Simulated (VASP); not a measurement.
# CdO: molecular dynamics with a monitored distance, by stops when the distance exceeds

CdO, Fm-3m (no. 225), 8 atoms in the cell. PBE, molecular dynamics; PAW potentials Cd, O (PBE set).

| Stops when the distance exceeds (Å) | Largest distance met (Å) | Steps run | Mean temperature (K) | Time (s) |
|---|---|---|---|---|
| 2.49 | 2.350 | 80 | 464 | 104 |
| 3.759 | 2.350 | 80 | 464 | 109 |

Limits: 80 fs of 8 atoms are too short for converged averages; the distance is that to the nearest periodic copy, which so small a cell caps; the cell is only 4.7 Å across, so each atom moves in step with near copies of itself.

## Input of the first row

INCAR:
```
SYSTEM = CdO
GGA      = PE             ! functional
PREC     = Normal         ! precision mode
ENCUT    = 400            ! plane-wave cutoff, eV
EDIFF    = 1E-5           ! SCF threshold, eV
NELMIN   = 4            
NELM     = 60             ! most SCF steps
ALGO     = Normal         ! electronic algorithm
LREAL    = Auto         
LASPH    = .True.         ! aspherical terms in the spheres
ISMEAR   = 0              ! smearing method
SIGMA    = 0.05           ! smearing width, eV
ISYM     = 0            
LWAVE    = .False.        ! write WAVECAR
LCHARG   = .False.        ! write CHGCAR
IBRION   = 0              ! ionic algorithm
NSW      = 80             ! ionic steps
POTIM    = 1.0            ! step
TEBEG    = 600          
TEEND    = 600          
ISIF     = 2              ! what is computed and relaxed
MDALGO   = 1            
ANDERSEN_PROB= 0.05         
RANDOM_SEED= 525738 0 0   
VALUE_MAX= 2.49         
VALUE_MIN= 1.175        
KPAR     = 2             
```

KPOINTS:
```
k-points
0
Monkhorst-Pack
  2 2 2
```

ICONST:
```
R 1 8 7
```

POSCAR:
```
CdO
1.0
    4.6990000000      0.0000000000      0.0000000000
    0.0000000000      4.6990000000      0.0000000000
    0.0000000000      0.0000000000      4.6990000000
Cd O
4 4
Direct
    0.0000000000      0.0000000000      0.0000000000
    0.0000000000      0.5000000000      0.5000000000
    0.5000000000      0.0000000000      0.5000000000
    0.5000000000      0.5000000000      0.0000000000
    0.5000000000      0.0000000000      0.0000000000
    0.5000000000      0.5000000000      0.5000000000
    0.0000000000      0.0000000000      0.5000000000
    0.0000000000      0.5000000000      0.0000000000
```

Commands:
```
cat potpaw_PBE.64/Cd/POTCAR potpaw_PBE.64/O/POTCAR > POTCAR
mpirun -np 2 vasp_std > vasp.out
```

Changes of the last row against the first:
```
- VALUE_MAX = 2.49
+ VALUE_MAX = 3.759
```

VASP 6.6.1 took 104 s on 2 cores (AMD EPYC 9R45 (Zen 5)), a shared host.
